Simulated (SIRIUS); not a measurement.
# LuSb (Fm-3m) in SIRIUS: convergence with k mesh

Aim: find how far k mesh must go before the results for LuSb settle, at LDA. This setting moves, with any that are tied to it; all else stays.

Everything below comes from runs of SIRIUS 7.12.0. Logs are shortened: lines on timing, memory, paths and dates and some standing lists are left out, and cuts for length are marked. The log counts tension as positive stress, the text compression.

### Step 1. Starting point

The structure is cubic, space group Fm-3m (No. 225). Conventional cell: a = 6.079 Å, b = 6.079 Å, c = 6.079 Å, α = 90.00°, β = 90.00°, γ = 90.00°. Around Lu (site symmetry m-3m) lie 6 Sb at 3.04 Å. Around Sb (site symmetry m-3m) lie 6 Lu at 3.04 Å.

The cell is a database's computed one.

### Step 2. With k mesh 1 × 1 × 1

File sirius.json:

```json
{
  "control": {
    "processing_unit": "cpu",
    "std_evp_solver_name": "lapack",
    "gen_evp_solver_name": "lapack",
    "verbosity": 2,
    "print_forces": true,
    "ortho_rf": true,
    "use_second_variation": true,
    "rmt_max": 3.0,
    "num_bands_to_print": 24,
    "save_wf": true
  },
  "parameters": {
    "electronic_structure_method": "full_potential_lapwlo",
    "xc_functionals": ["XC_LDA_X", "XC_LDA_C_PW"],
    "core_relativity": "dirac",
    "valence_relativity": "iora",
    "num_fv_states": 31,
    "smearing": "fermi_dirac",
    "smearing_width": 0.0018374661,
    "pw_cutoff": 20,
    "gk_cutoff": 3.51,
    "lmax_apw": 11,
    "lmax_rho": 8,
    "lmax_pot": 8,
    "num_mag_dims": 0,
    "auto_rmt": 0,
    "ngridk": [1, 1, 1],
    "shiftk": [0, 0, 0],
    "num_dft_iter": 80,
    "energy_tol": 1e-07,
    "density_tol": 1e-05,
    "use_symmetry": true
  },
  "settings": {"tol_ne": 1e-10},
  "iterative_solver": {"type": "exact"},
  "mixer": {"type": "anderson", "beta": 0.5, "max_history": 8},
  "unit_cell": {
    "lattice_vectors": [[0.0, 5.7435029065, 5.7435029065], [5.7435029065, 0.0, 5.7435029065], [5.7435029065, 5.7435029065, 0.0]],
    "atom_types": ["Lu", "Sb"],
    "atom_files": {"Lu": "Lu.json", "Sb": "Sb.json"},
    "atoms": {"Lu": [[0.0, 0.0, 0.0]], "Sb": [[0.5, 0.5, 0.5]]}
  }
}
```

File Lu.json:

```json
{
  "name": "lutetium",
  "symbol": "Lu",
  "number": 71,
  "mass": 174.9668,
  "rmin": 1e-06,
  "rmt": 2.65,
  "nrmt": 800,
  "rinf": 19.67,
  "core": "1s2s2p3s3p3d4s4p4d",
  "valence": [
    {"basis": [{"enu": 0.08, "dme": 0, "n": 0, "auto": 0}, {"enu": 0.08, "dme": 1, "n": 0, "auto": 0}]},
    {"l": 0, "n": 1, "basis": [{"enu": 0.1777, "dme": 0, "n": 0, "auto": 0}]},
    {"l": 1, "n": 2, "basis": [{"enu": 0.18, "dme": 0, "n": 0, "auto": 0}]},
    {"l": 2, "n": 3, "basis": [{"enu": 0.18, "dme": 0, "n": 0, "auto": 0}]},
    {"l": 3, "n": 4, "basis": [{"enu": 0.0821, "dme": 0, "n": 0, "auto": 0}]},
    {"l": 4, "n": 5, "basis": [{"enu": 0.18, "dme": 0, "n": 0, "auto": 0}]}
  ],
  "lo": [
    {
      "l": 0,
      "basis": [{"enu": 0.1777, "dme": 0, "n": 0, "auto": 0}, {"enu": 0.1777, "dme": 1, "n": 0, "auto": 0}]
    },
    {
      "l": 0,
      "basis": [{"enu": -1.987, "dme": 0, "n": 5, "auto": 1}, {"enu": -1.987, "dme": 1, "n": 5, "auto": 1}]
    },
    {
      "l": 0,
      "basis": [{"enu": -1.987, "dme": 1, "n": 5, "auto": 1}, {"enu": 0.1777, "dme": 0, "n": 0, "auto": 0}]
    },
    {
      "l": 0,
      "basis": [{"enu": 0.1777, "dme": 0, "n": 0, "auto": 0}, {"enu": 2.456, "dme": 0, "n": 0, "auto": 0}]
    },
    {"l": 1, "basis": [{"enu": 0.18, "dme": 0, "n": 0, "auto": 0}, {"enu": 0.18, "dme": 1, "n": 0, "auto": 0}]},
    {
      "l": 1,
      "basis": [{"enu": -0.9141, "dme": 0, "n": 5, "auto": 1}, {"enu": -0.9141, "dme": 1, "n": 5, "auto": 1}]
    },
    {
      "l": 1,
      "basis": [{"enu": -0.9141, "dme": 1, "n": 5, "auto": 1}, {"enu": 0.18, "dme": 0, "n": 0, "auto": 0}]
    },
    {"l": 1, "basis": [{"enu": 0.18, "dme": 0, "n": 0, "auto": 0}, {"enu": 2.8001, "dme": 0, "n": 0, "auto": 0}]},
    {"l": 2, "basis": [{"enu": 0.18, "dme": 0, "n": 0, "auto": 0}, {"enu": 0.18, "dme": 1, "n": 0, "auto": 0}]},
    {"l": 2, "basis": [{"enu": 0.18, "dme": 1, "n": 0, "auto": 0}, {"enu": 0.18, "dme": 2, "n": 0, "auto": 0}]},
    {"l": 2, "basis": [{"enu": 0.18, "dme": 0, "n": 0, "auto": 0}, {"enu": 2.4014, "dme": 0, "n": 0, "auto": 0}]},
    {
      "l": 3,
      "basis": [{"enu": 0.0821, "dme": 0, "n": 0, "auto": 0}, {"enu": 0.0821, "dme": 1, "n": 0, "auto": 0}]
    },
    {
      "l": 3,
      "basis": [{"enu": 0.0821, "dme": 1, "n": 0, "auto": 0}, {"enu": 0.0821, "dme": 2, "n": 0, "auto": 0}]
    },
    {
      "l": 3,
      "basis": [{"enu": 0.0821, "dme": 0, "n": 0, "auto": 0}, {"enu": 2.5598, "dme": 0, "n": 0, "auto": 0}]
    },
    {"l": 4, "basis": [{"enu": 0.18, "dme": 0, "n": 0, "auto": 0}, {"enu": 0.18, "dme": 1, "n": 0, "auto": 0}]},
    {"l": 4, "basis": [{"enu": 0.18, "dme": 0, "n": 0, "auto": 0}, {"enu": 2.9141, "dme": 0, "n": 0, "auto": 0}]}
  ],
  "free_atom": [... radial grid and density of the free atom, the start of the SCF ...]
}
```

File Sb.json:

```json
{
  "name": "antimony",
  "symbol": "Sb",
  "number": 51,
  "mass": 121.76,
  "rmin": 1e-06,
  "rmt": 2.54,
  "nrmt": 800,
  "rinf": 15.52,
  "core": "1s2s2p3s3p3d",
  "valence": [
    {"basis": [{"enu": 0.08, "dme": 0, "n": 0, "auto": 0}, {"enu": 0.08, "dme": 1, "n": 0, "auto": 0}]},
    {"l": 0, "n": 1, "basis": [{"enu": 0.082, "dme": 0, "n": 0, "auto": 0}]},
    {"l": 1, "n": 2, "basis": [{"enu": 0.18, "dme": 0, "n": 0, "auto": 0}]},
    {"l": 2, "n": 3, "basis": [{"enu": 0.18, "dme": 0, "n": 0, "auto": 0}]},
    {"l": 3, "n": 4, "basis": [{"enu": 0.18, "dme": 0, "n": 0, "auto": 0}]}
  ],
  "lo": [
    {"l": 0, "basis": [{"enu": 0.082, "dme": 0, "n": 0, "auto": 0}, {"enu": 0.082, "dme": 1, "n": 0, "auto": 0}]},
    {
      "l": 0,
      "basis": [{"enu": -5.077, "dme": 0, "n": 4, "auto": 1}, {"enu": -5.077, "dme": 1, "n": 4, "auto": 1}]
    },
    {
      "l": 0,
      "basis": [{"enu": -5.077, "dme": 1, "n": 4, "auto": 1}, {"enu": 0.082, "dme": 0, "n": 0, "auto": 0}]
    },
    {"l": 0, "basis": [{"enu": 0.082, "dme": 0, "n": 0, "auto": 0}, {"enu": 2.562, "dme": 0, "n": 0, "auto": 0}]},
    {"l": 1, "basis": [{"enu": 0.18, "dme": 0, "n": 0, "auto": 0}, {"enu": 0.18, "dme": 1, "n": 0, "auto": 0}]},
    {
      "l": 1,
      "basis": [{"enu": -3.365, "dme": 0, "n": 4, "auto": 1}, {"enu": -3.365, "dme": 1, "n": 4, "auto": 1}]
    },
    {"l": 1, "basis": [{"enu": -3.365, "dme": 1, "n": 4, "auto": 1}, {"enu": 0.18, "dme": 0, "n": 0, "auto": 0}]},
    {"l": 1, "basis": [{"enu": 0.18, "dme": 0, "n": 0, "auto": 0}, {"enu": 3.032, "dme": 0, "n": 0, "auto": 0}]},
    {"l": 2, "basis": [{"enu": 0.18, "dme": 0, "n": 0, "auto": 0}, {"enu": 0.18, "dme": 1, "n": 0, "auto": 0}]},
    {
      "l": 2,
      "basis": [{"enu": -0.8718, "dme": 0, "n": 4, "auto": 1}, {"enu": -0.8718, "dme": 1, "n": 4, "auto": 1}]
    },
    {
      "l": 2,
      "basis": [{"enu": -0.8718, "dme": 1, "n": 4, "auto": 1}, {"enu": 0.18, "dme": 0, "n": 0, "auto": 0}]
    },
    {"l": 2, "basis": [{"enu": 0.18, "dme": 0, "n": 0, "auto": 0}, {"enu": 3.404, "dme": 0, "n": 0, "auto": 0}]},
    {"l": 3, "basis": [{"enu": 0.18, "dme": 0, "n": 0, "auto": 0}, {"enu": 0.18, "dme": 1, "n": 0, "auto": 0}]},
    {"l": 3, "basis": [{"enu": 0.18, "dme": 0, "n": 0, "auto": 0}, {"enu": 2.877, "dme": 0, "n": 0, "auto": 0}]}
  ],
  "free_atom": [... radial grid and density of the free atom, the start of the SCF ...]
}
```

File sirius_start.json:

```json
{
  "control": {
    "processing_unit": "cpu",
    "std_evp_solver_name": "lapack",
    "gen_evp_solver_name": "lapack",
    "verbosity": 1,
    "print_forces": false,
    "ortho_rf": true,
    "use_second_variation": true,
    "rmt_max": 3.0,
    "num_bands_to_print": 24,
    "save_wf": false
  },
  "parameters": {
    "electronic_structure_method": "full_potential_lapwlo",
    "xc_functionals": ["XC_LDA_X", "XC_LDA_C_PW"],
    "core_relativity": "dirac",
    "valence_relativity": "iora",
    "num_fv_states": 31,
    "smearing": "fermi_dirac",
    "smearing_width": 0.0055123983,
    "pw_cutoff": 20,
    "gk_cutoff": 2.81,
    "lmax_apw": 11,
    "lmax_rho": 8,
    "lmax_pot": 8,
    "num_mag_dims": 0,
    "auto_rmt": 0,
    "ngridk": [1, 1, 1],
    "shiftk": [0, 0, 0],
    "num_dft_iter": 30,
    "energy_tol": 0.01,
    "density_tol": 0.05,
    "use_symmetry": true
  },
  "settings": {"tol_ne": 1e-10},
  "iterative_solver": {"type": "exact"},
  "mixer": {"type": "anderson", "beta": 0.5, "max_history": 8},
  "unit_cell": {
    "lattice_vectors": [[0.0, 5.7435029065, 5.7435029065], [5.7435029065, 0.0, 5.7435029065], [5.7435029065, 5.7435029065, 0.0]],
    "atom_types": ["Lu", "Sb"],
    "atom_files": {"Lu": "Lu.json", "Sb": "Sb.json"},
    "atoms": {"Lu": [[0.0, 0.0, 0.0]], "Sb": [[0.5, 0.5, 0.5]]}
  }
}
```

Potentials or basis: all-electron FP-LAPW, apw+lo standard.

On the command line:

```sh
> OMP_NUM_THREADS=1 sirius.scf --input=sirius_start.json --output=start.json
> OMP_NUM_THREADS=1 sirius.scf --input=sirius.json --output=output.json --task=1
```

Run time: 1.7 min. Hardware: 1 thread of Arm Neoverse V1, shared host; peak memory 0.42 GiB.

What came out:

* Free energy: -572797.5462 eV
* Band gap on the k mesh: 0.08 eV, direct
* All electrons inside the program's atomic spheres: Lu 69.00; Sb 49.30 (radii Lu 2.65, Sb 2.54 bohr)

### Step 3. With k mesh 2 × 2 × 2

sirius.json: that of step 2 with these lines changed.

```diff
@@ -28,3 +28,3 @@
     "auto_rmt": 0,
-    "ngridk": [1, 1, 1],
+    "ngridk": [2, 2, 2],
     "shiftk": [0, 0, 0],
```

Lu.json is that of step 2.

Sb.json is that of step 2.

sirius_start.json is that of step 2.

Potentials or basis: all-electron FP-LAPW, apw+lo standard.

On the command line:

```sh
> OMP_NUM_THREADS=1 sirius.scf --input=sirius_start.json --output=start.json
> OMP_NUM_THREADS=1 sirius.scf --input=sirius.json --output=output.json --task=1
```

Run time: 1.8 min. Hardware: 1 thread of Arm Neoverse V1, shared host; peak memory 0.43 GiB.

Results:

```
Free energy                                       : -572812.6844 eV
Band gap on the k mesh                            : none (metal or under the smearing width)
All electrons inside the program's atomic spheres : Lu 68.93; Sb 49.04 (radii Lu 2.65, Sb 2.54 bohr)
```

### Step 4. With k mesh 4 × 4 × 4

sirius.json: that of step 3 with these lines changed.

```diff
@@ -28,3 +28,3 @@
     "auto_rmt": 0,
-    "ngridk": [2, 2, 2],
+    "ngridk": [4, 4, 4],
     "shiftk": [0, 0, 0],
```

File Lu.json:

```json
{
  "name": "lutetium",
  "symbol": "Lu",
  "number": 71,
  "mass": 174.9668,
  "rmin": 1e-06,
  "rmt": 2.65,
  "nrmt": 800,
  "rinf": 19.67,
  "core": "1s2s2p3s3p3d4s4p4d",
  "valence": [
    {"basis": [{"enu": 0.05, "dme": 0, "n": 0, "auto": 0}, {"enu": 0.05, "dme": 1, "n": 0, "auto": 0}]},
    {"l": 0, "n": 1, "basis": [{"enu": 0.1477, "dme": 0, "n": 0, "auto": 0}]},
    {"l": 1, "n": 2, "basis": [{"enu": 0.15, "dme": 0, "n": 0, "auto": 0}]},
    {"l": 2, "n": 3, "basis": [{"enu": 0.15, "dme": 0, "n": 0, "auto": 0}]},
    {"l": 3, "n": 4, "basis": [{"enu": 0.052, "dme": 0, "n": 0, "auto": 0}]},
    {"l": 4, "n": 5, "basis": [{"enu": 0.15, "dme": 0, "n": 0, "auto": 0}]}
  ],
  "lo": [
    {
      "l": 0,
      "basis": [{"enu": 0.1477, "dme": 0, "n": 0, "auto": 0}, {"enu": 0.1477, "dme": 1, "n": 0, "auto": 0}]
    },
    {
      "l": 0,
      "basis": [{"enu": -2.017, "dme": 0, "n": 5, "auto": 1}, {"enu": -2.017, "dme": 1, "n": 5, "auto": 1}]
    },
    {
      "l": 0,
      "basis": [{"enu": -2.017, "dme": 1, "n": 5, "auto": 1}, {"enu": 0.1477, "dme": 0, "n": 0, "auto": 0}]
    },
    {
      "l": 0,
      "basis": [{"enu": 0.1477, "dme": 0, "n": 0, "auto": 0}, {"enu": 2.426, "dme": 0, "n": 0, "auto": 0}]
    },
    {"l": 1, "basis": [{"enu": 0.15, "dme": 0, "n": 0, "auto": 0}, {"enu": 0.15, "dme": 1, "n": 0, "auto": 0}]},
    {
      "l": 1,
      "basis": [{"enu": -0.9441, "dme": 0, "n": 5, "auto": 1}, {"enu": -0.9441, "dme": 1, "n": 5, "auto": 1}]
    },
    {
      "l": 1,
      "basis": [{"enu": -0.9441, "dme": 1, "n": 5, "auto": 1}, {"enu": 0.15, "dme": 0, "n": 0, "auto": 0}]
    },
    {"l": 1, "basis": [{"enu": 0.15, "dme": 0, "n": 0, "auto": 0}, {"enu": 2.7701, "dme": 0, "n": 0, "auto": 0}]},
    {"l": 2, "basis": [{"enu": 0.15, "dme": 0, "n": 0, "auto": 0}, {"enu": 0.15, "dme": 1, "n": 0, "auto": 0}]},
    {"l": 2, "basis": [{"enu": 0.15, "dme": 1, "n": 0, "auto": 0}, {"enu": 0.15, "dme": 2, "n": 0, "auto": 0}]},
    {"l": 2, "basis": [{"enu": 0.15, "dme": 0, "n": 0, "auto": 0}, {"enu": 2.3714, "dme": 0, "n": 0, "auto": 0}]},
    {"l": 3, "basis": [{"enu": 0.052, "dme": 0, "n": 0, "auto": 0}, {"enu": 0.052, "dme": 1, "n": 0, "auto": 0}]},
    {"l": 3, "basis": [{"enu": 0.052, "dme": 1, "n": 0, "auto": 0}, {"enu": 0.052, "dme": 2, "n": 0, "auto": 0}]},
    {
      "l": 3,
      "basis": [{"enu": 0.052, "dme": 0, "n": 0, "auto": 0}, {"enu": 2.5298, "dme": 0, "n": 0, "auto": 0}]
    },
    {"l": 4, "basis": [{"enu": 0.15, "dme": 0, "n": 0, "auto": 0}, {"enu": 0.15, "dme": 1, "n": 0, "auto": 0}]},
    {"l": 4, "basis": [{"enu": 0.15, "dme": 0, "n": 0, "auto": 0}, {"enu": 2.8841, "dme": 0, "n": 0, "auto": 0}]}
  ],
  "free_atom": [... radial grid and density of the free atom, the start of the SCF ...]
}
```

File Sb.json:

```json
{
  "name": "antimony",
  "symbol": "Sb",
  "number": 51,
  "mass": 121.76,
  "rmin": 1e-06,
  "rmt": 2.54,
  "nrmt": 800,
  "rinf": 15.52,
  "core": "1s2s2p3s3p3d",
  "valence": [
    {"basis": [{"enu": 0.05, "dme": 0, "n": 0, "auto": 0}, {"enu": 0.05, "dme": 1, "n": 0, "auto": 0}]},
    {"l": 0, "n": 1, "basis": [{"enu": 0.0519, "dme": 0, "n": 0, "auto": 0}]},
    {"l": 1, "n": 2, "basis": [{"enu": 0.15, "dme": 0, "n": 0, "auto": 0}]},
    {"l": 2, "n": 3, "basis": [{"enu": 0.15, "dme": 0, "n": 0, "auto": 0}]},
    {"l": 3, "n": 4, "basis": [{"enu": 0.15, "dme": 0, "n": 0, "auto": 0}]}
  ],
  "lo": [
    {
      "l": 0,
      "basis": [{"enu": 0.0519, "dme": 0, "n": 0, "auto": 0}, {"enu": 0.0519, "dme": 1, "n": 0, "auto": 0}]
    },
    {
      "l": 0,
      "basis": [{"enu": -5.107, "dme": 0, "n": 4, "auto": 1}, {"enu": -5.107, "dme": 1, "n": 4, "auto": 1}]
    },
    {
      "l": 0,
      "basis": [{"enu": -5.107, "dme": 1, "n": 4, "auto": 1}, {"enu": 0.0519, "dme": 0, "n": 0, "auto": 0}]
    },
    {
      "l": 0,
      "basis": [{"enu": 0.0519, "dme": 0, "n": 0, "auto": 0}, {"enu": 2.532, "dme": 0, "n": 0, "auto": 0}]
    },
    {"l": 1, "basis": [{"enu": 0.15, "dme": 0, "n": 0, "auto": 0}, {"enu": 0.15, "dme": 1, "n": 0, "auto": 0}]},
    {
      "l": 1,
      "basis": [{"enu": -3.395, "dme": 0, "n": 4, "auto": 1}, {"enu": -3.395, "dme": 1, "n": 4, "auto": 1}]
    },
    {"l": 1, "basis": [{"enu": -3.395, "dme": 1, "n": 4, "auto": 1}, {"enu": 0.15, "dme": 0, "n": 0, "auto": 0}]},
    {"l": 1, "basis": [{"enu": 0.15, "dme": 0, "n": 0, "auto": 0}, {"enu": 3.002, "dme": 0, "n": 0, "auto": 0}]},
    {"l": 2, "basis": [{"enu": 0.15, "dme": 0, "n": 0, "auto": 0}, {"enu": 0.15, "dme": 1, "n": 0, "auto": 0}]},
    {
      "l": 2,
      "basis": [{"enu": -0.9018, "dme": 0, "n": 4, "auto": 1}, {"enu": -0.9018, "dme": 1, "n": 4, "auto": 1}]
    },
    {
      "l": 2,
      "basis": [{"enu": -0.9018, "dme": 1, "n": 4, "auto": 1}, {"enu": 0.15, "dme": 0, "n": 0, "auto": 0}]
    },
    {"l": 2, "basis": [{"enu": 0.15, "dme": 0, "n": 0, "auto": 0}, {"enu": 3.374, "dme": 0, "n": 0, "auto": 0}]},
    {"l": 3, "basis": [{"enu": 0.15, "dme": 0, "n": 0, "auto": 0}, {"enu": 0.15, "dme": 1, "n": 0, "auto": 0}]},
    {"l": 3, "basis": [{"enu": 0.15, "dme": 0, "n": 0, "auto": 0}, {"enu": 2.847, "dme": 0, "n": 0, "auto": 0}]}
  ],
  "free_atom": [... radial grid and density of the free atom, the start of the SCF ...]
}
```

sirius_start.json: that of step 3 with these lines changed.

```diff
@@ -28,3 +28,3 @@
     "auto_rmt": 0,
-    "ngridk": [1, 1, 1],
+    "ngridk": [2, 2, 2],
     "shiftk": [0, 0, 0],
```

On the command line:

```sh
> OMP_NUM_THREADS=1 sirius.scf --input=sirius_start.json --output=start.json
> OMP_NUM_THREADS=1 sirius.scf --input=sirius.json --output=output.json --task=1
```

Wall time 70 s (1 thread of Arm Neoverse V1, shared host); peak memory 0.45 GiB.

Results:

```yaml
Free_energy: -572813.7346 eV
Band_gap_on_the_k_mesh: none (metal or under the smearing width)
All_electrons_inside_the_program's_atomic_spheres: Lu 68.91; Sb 49.08 (radii Lu 2.65, Sb 2.54 bohr)
```

### Step 5. With k mesh 5 × 5 × 5

sirius.json: that of step 4 with these lines changed.

```diff
@@ -28,3 +28,3 @@
     "auto_rmt": 0,
-    "ngridk": [4, 4, 4],
+    "ngridk": [5, 5, 5],
     "shiftk": [0, 0, 0],
```

Lu.json is that of step 4.

Sb.json is that of step 4.

sirius_start.json is that of step 4.

On the command line:

```sh
> OMP_NUM_THREADS=1 sirius.scf --input=sirius_start.json --output=start.json
> OMP_NUM_THREADS=1 sirius.scf --input=sirius.json --output=output.json --task=1
```

Wall time 77 s (1 thread of Arm Neoverse V1, shared host); peak memory 0.46 GiB.

What came out:

```yaml
Free_energy: -572813.7627 eV
Band_gap_on_the_k_mesh: none (metal or under the smearing width)
All_electrons_inside_the_program's_atomic_spheres: Lu 68.91; Sb 49.08 (radii Lu 2.65, Sb 2.54 bohr)
```

### Step 6. With k mesh 6 × 6 × 6

sirius.json: that of step 5 with these lines changed.

```diff
@@ -28,3 +28,3 @@
     "auto_rmt": 0,
-    "ngridk": [5, 5, 5],
+    "ngridk": [6, 6, 6],
     "shiftk": [0, 0, 0],
```

Lu.json is that of step 5.

Sb.json is that of step 5.

sirius_start.json is that of step 5.

Potentials or basis: all-electron FP-LAPW, apw+lo standard.

On the command line:

```sh
> OMP_NUM_THREADS=1 sirius.scf --input=sirius_start.json --output=start.json
> OMP_NUM_THREADS=1 sirius.scf --input=sirius.json --output=output.json --task=1
```

Run time: 85 s. Hardware: 1 thread of Arm Neoverse V1, shared host; peak memory 0.49 GiB.

What came out:

| Quantity | Value |
| --- | --- |
| Free energy | -572813.7729 eV |
| Band gap on the k mesh | none (metal or under the smearing width) |
| All electrons inside the program's atomic spheres | Lu 68.91; Sb 49.08 (radii Lu 2.65, Sb 2.54 bohr) |

(Continued in part 2 of 2.)
